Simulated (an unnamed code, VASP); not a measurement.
Given: the input of a run of the unnamed code on TiAl.

input.yaml

```yaml
crystal:
  lattice:
    - [3.179064, 0.0, 0.0]
    - [0.0, 3.179064, 0.0]
    - [0.0, 0.0, 3.179064]
  atoms:
    - { symbol: Ti, position: [0.0, 0.0, 0.0] }
    - { symbol: Al, position: [0.5, 0.5, 0.5] }
hamiltonian:
  xc: rpbe
  pseudopotentials: { kind: paw }
  dispersion: d3bj
kpoints:
  mp_grid: { grid: [8, 8, 8] }
scf:
  occupations: { method: fermi_dirac, width: 0.05 }
output:
  forces: true
  stress: true
  eigenvalues: true
relax:
  f_tol: 0.01
  max_steps: 40
  cell: { stress_tol: 0.05 }
```

Potentials or basis: unnamed-code PAW.

Launch:

```bash
$ dft run input.yaml --threads 2 --pin off --max-ram 5632MiB --backend cpu --events-out ev --progress --plain --runs-dir out
```

Problem. Set up the same calculation for VASP 6.6.1. Potentials there: VASP PAW PBE potentials, release 64 (Ti_sv, Al).

Solution. As run (the cutoff follows the program's own potentials):

File INCAR:

```
ALGO = Normal ; EDIFF = 1E-7
EDIFFG = -0.01 ; ENCUT = 600
GGA = RP ; IBRION = 2
ISIF = 3 ; ISMEAR = -1
IVDW = 12 ; LASPH = True
LCHARG = False ; LREAL = False
LWAVE = False ; NELM = 100
NSW = 60 ; PREC = Accurate
SIGMA = 0.05
```

Contents of KPOINTS:

```
k-points
0
Gamma
  8 8 8
```

File POSCAR:

```
TiAl
1.0
    3.1790640000      0.0000000000      0.0000000000
    0.0000000000      3.1790640000      0.0000000000
    0.0000000000      0.0000000000      3.1790640000
Ti Al
1 1
Direct
    0.0000000000      0.0000000000      0.0000000000
    0.5000000000      0.5000000000      0.5000000000
```

Potentials or basis: VASP PAW PBE potentials, release 64 (Ti_sv, Al).

Run with:

```sh
$ cat potpaw_PBE.64/Ti_sv/POTCAR potpaw_PBE.64/Al/POTCAR > POTCAR
$ mpirun -np 1 vasp_std > vasp.out
```

Both were run:

|  | VASP | unnamed code | unnamed code less VASP |
| --- | --- | --- | --- |
| gap on the k mesh at the Fermi level, each at its own relaxed structure (eV) | none | none | - |
| relaxed volume (Å³/atom) | 12.87 | 12.90 | +0.023 |
| relaxed cell length with the largest relative difference (Å) | 2.953 | 2.955 | +0.0017 |
| energy change over the relaxation (meV/atom) | -329 | -324 | +4.5 |

A gap of «none» marks a metal or a gap that the smearing closes.

Caveats: the volume moved by over 15 %; pairwise dispersion overbinds metals, which lowers pressure and volume; the PAW data sets were made with another functional, which shifts forces and pressure a little (VASP); the plane-wave basis is chosen anew once the cell has moved, so the energies of steps on either side of that aren't comparable (unnamed code); the PAW data sets come from PBE, with cores solved anew for the run's functional, which leaves a small shift of forces and pressure (unnamed code).

How long it took:

- unnamed code: 3.9 s of wall time on 2 threads of an Arm Neoverse V1, started by `dft run input.yaml --threads 2 --pin off --max-ram 5632MiB --backend cpu --events-out ev --progress --plain --runs-dir out`.

Each run was timed once on a shared host, so it is rough. The unnamed code's time covers its whole relaxation, of 6 steps. The unnamed code was a development build. These times show the scale of the cost.
